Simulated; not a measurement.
CaHg: the effect of strain

The system is CaHg.

```
Hg Ca
1.0
     3.82975    0.00000    0.00000
     0.00000    3.82975    0.00000
     0.00000    0.00000    3.75465
Hg Ca
1 1
Direct
  0.50000 0.50000 0.50000
  0.00000 0.00000 0.00000
```

The cell comes from a database or a generator and needn't be the stable form of this composition.

The cell isn't the ideal one: strained by +2 %.

Alike in all runs:

* Program: an electronic-structure code
* Task: relaxation of the atoms
* Functional: PBE
* Potentials or basis: built-in PAW
* Cutoff: 420 eV (not typed: the program's choice for these potentials)
* k mesh: 7 × 7 × 7
* Occupations: fermi-dirac, width 0.05 eV
* Spin: no spin polarisation

Each run relaxes the cell or the atoms first.

```tsv
strain	pressure (GPa)
0.02	-0.2
-0.04	?
-0.01	2.3
```

What does the run with strain -0.04 give?

Pressure 5.7 GPa.

Caveats: the relaxation stopped at its first step, so nothing moved; the thresholds are loose for stress.

Timing: 3 timed runs behind this (PBE relaxation; inputs of 2 atoms) needed 2 to 2.8 s of wall time each, on 2 threads of Intel Xeon at 2.7 GHz. The hosts were shared with other jobs. The program was a development build.
